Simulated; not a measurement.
## YHg: strain energy, fitted

YHg, Pm-3m, a = 3.705 Å. The structure is a COD entry; whether it is the stable form wasn't checked. The program: r2SCAN, PAW, 500 eV, Γ-centred 14×14×14 mesh on 2 atoms, Gaussian smearing 0.10 eV; no spin polarisation. Series: equal strain along all axes, cell held, atoms fixed by symmetry; x is the strain in per cent. y is the free energy over the unstrained cell, V0 = 25.421 Å³/atom.

```tsv
x (%)	y (meV/atom)
-6.0	?
-4.0	96.93
-2.0	22.56
0.0	0.00
2.0	19.51
4.0	72.72
6.0	152.62
```

Fit y = c2 x² + c3 x³ to the other rows, turn c2 into a modulus, and predict the missing energy.

Least squares on the rows shown. y = 5.3190 x² − 0.18133 x³. In eV per unit strain² c2 is 53.19; the stiffness is B for this strain (E = 9/2 B V0 ε², shape held): 2 × 53.19 × 160.2 / (9 × 25.421) = 74 GPa. At x = -6.0 the fit asked for gives 230.65 meV/atom. The run gave 233.97 meV/atom, so the fit is 3.32 meV/atom too low, 1.4 % of the span of the series, against an rms of 0.42 meV/atom on the fitted rows. The row lies outside the fitted range. With a term in x⁴ added, a fit to the same known rows predicts 234.33 meV/atom, so most of the miss is curvature that the known rows already hold.

Spin–orbit coupling is left out, which can shift energies with elements as heavy as these.

Cost: 7 runs of about 1.8 core-minutes in all, on Arm Neoverse V1 (shared hosts).